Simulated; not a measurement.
# PtSeS (P3m1): the band gap by level of theory

All numbers come from an electronic-structure code. The values are computed, non-magnetic, and not measurements.

The cell is a 3-atom cell of PtSeS (P3m1) from a materials database; cell and atoms were relaxed with r2SCAN+rVV10. It is trigonal, P3m1 (No. 156); a = 3.642 Å, c = 5.172 Å in the conventional setting, 19.80 Å³ an atom. Around Pt lie 3 S at 2.42 Å and 3 Se at 2.49 Å; around Se lie 3 Pt at 2.49 Å; around S lie 3 Pt at 2.42 Å.

```cif
data_structure
_symmetry_space_group_name_H-M 'P 1'
_symmetry_Int_Tables_number 1
_cell_length_a 3.6419
_cell_length_b 3.6419
_cell_length_c 5.1721
_cell_angle_alpha 90.000
_cell_angle_beta 90.000
_cell_angle_gamma 120.000
_cell_volume 59.41
loop_
_atom_site_label
_atom_site_type_symbol
_atom_site_fract_x
_atom_site_fract_y
_atom_site_fract_z
_atom_site_occupancy
Pt1 Pt 0.33333 0.66667 0.00794 1
Se1 Se 0.00000 0.00000 0.75170 1
S1 S 0.66667 0.33333 0.24036 1
```

Relaxed lattice by functional, symmetry kept:
```csv
functional,k mesh,a (Å),c (Å),volume (Å³/atom)
PBE-D3(BJ),12×12×4,3.678,4.719,18.43
r2SCAN+rVV10,12×12×6,3.642,5.172,19.80
PBE-D4,12×12×6,3.678,4.729,18.47
```

Band edges at fixed r2SCAN+rVV10 geometry:

| level | k mesh | gap (eV) | kind | edges | least direct gap (eV) | rough cost |
| --- | --- | --- | --- | --- | --- | --- |
| LDA | 12×12×6 | 0 | – | – | – | 13 core-seconds |
| PBE+SOC | 12×12×6 | 0.12 | indirect | Γ → K | 0.60 | 50 core-seconds |
| r2SCAN | 12×12×6 | 0.24 | indirect | Γ → (0, 0.284, 0.296) | 0.77 | 21 core-seconds |
| r2SCANh | 6×6×4 | 0.61 | indirect | Γ → (0, 0.284, 0.296) | 1.21 | 5 core-minutes |
| HSE06 | 6×6×4 | 0.53 | indirect | Γ → (0, 0.284, 0.296) | 1.22 | 3 core-minutes |
| HSE06+SOC | 6×6×4 | 0.57 | indirect | Γ → K | 1.25 | 13 core-minutes |
| PBE0 | 6×6×4 | 1.11 | indirect | Γ → (0, 0.284, 0.296) | 1.81 | 3 core-minutes |

PBE+SOC, HSE06+SOC: smearing of 0.02 eV; the others have fixed occupations.
Wave cutoffs: 420 eV, 500 eV (r2SCAN, r2SCANh).
Points off the special ones are mesh points or PBE's searched band edges, reused at the other levels. PBE's own run along the path (0.15 eV) came before the search for the edges and missed one, so it isn't listed. Set aside, since their points miss a band edge that the other levels read or their mesh is too coarse: LC-ωPBE.
Costs come from shared machines and give only the order. The runs had 2 threads of Intel(R) Xeon(R) Platinum 8488C (Sapphire Rapids), with other jobs on the host.

With HSE06 the valence top lies at Γ and the conduction bottom at k = (0, 0.284, 0.296), 0.53 eV higher; the smallest vertical gap, at k = (0, 0.284, 0.296), is 1.22 eV. Spin-orbit coupling changes the HSE06 gap by +0.04 eV, to 0.57 eV.

Spin-orbit coupling moves the least or the direct gap by up to 0.04 eV, so it can be left out where a tenth of an eV counts. The levels disagree on the kind of gap: indirect with PBE+SOC, r2SCAN, r2SCANh, HSE06, HSE06+SOC, PBE0; zero gap with LDA.

Only the levels marked +SOC include spin-orbit coupling.

Gaps or overlaps of about a tenth of an eV are at the limit of these meshes: between the points read a gap can be smaller or closed.

Coordinates of k points refer to the reciprocal vectors of the primitive cell of the runs.

The meshes of the hybrids are coarse, so their gaps aren't converged to the digits shown.
